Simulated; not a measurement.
# What moves the field gradients of NbNO?

Cell of run 1: a structure deposited in the COD, taken as it stands.

Space group P2_1/c (No. 14); a = 4.9700, b = 5.0330, c = 5.1930 Å, β = 100.23°.

```csv
site,Wyckoff,site symmetry,x,y,z
Nb,4e,1,0.2911,0.0472,0.2151
N,4e,1,0.4402,0.7546,0.4782
O,4e,1,0.0636,0.3244,0.3476
```

One atom of each set is listed.

Relaxed positions (PBE, cell held):

Nb (0.2940, 0.0487, 0.2190)
N (0.4413, 0.7546, 0.4769)
O (0.0612, 0.3231, 0.3478)

All runs are DFT with the program (plane waves and PAW, scalar-relativistic unless spin–orbit coupling is named, Γ-centred meshes, Fermi–Dirac smearing where given) in this cell.

Run 1: PBE, atoms as given; 420 eV, 4×4×4 k-points, smearing 0.02 eV.
Run 2: PBE, atoms relaxed; 420 eV, 4×4×4 k-points, smearing 0.02 eV.
Run 3: r2SCAN, at the relaxed atoms; 500 eV, 4×4×4 k-points, smearing 0.02 eV.

| run | Nb V_zz (η) | N V_zz (η) | O V_zz (η) |
| --- | --- | --- | --- |
| 1 | -4.69 (0.85) | 1.09 (0.54) | -2.54 (0.92) |
| 2 | -5.04 (0.85) | 1.13 (0.50) | -2.69 (0.88) |
| 3 | ? | ? | ? |

V_zz in 10²¹ V/m².

Task: Estimate the row of run 3.

Result: Nb: -4.95 (0.88); N: 1.09 (0.54); O: -2.84 (0.92). It lies nearest to run 2, from whose tensors on these sites it differs by 0.20 at most (largest principal value of the difference, on O). Taken one at a time, the positions of the atoms (as given or relaxed) move the tensors on these sites by up to 0.53 (largest principal value of the change, on Nb), the functional (r2SCAN with its higher cutoff) by 0.20 (O).

Without spin–orbit coupling (the program notes it for Nb) the gradients can shift by some per cent, and by up to a factor of two, as the program warns. In run 1 the atoms aren't at the calculated equilibrium (largest force 0.79 eV/Å). The cell isn't the equilibrium one in runs 1, 2 (calculated pressure 5, 5 GPa), and the entry's cell may itself be off.

Time and hardware: 3 timed runs behind this (inputs of 12 atoms) took 19 to 58 s of wall time each, on one thread of Arm Neoverse V1. Launch command: `dft run input.yaml --threads 1 --pin off --max-ram 2560MiB --backend cpu --events-out ev --progress --plain --runs-dir out`. The hosts were shared with other jobs. The program was a development build.
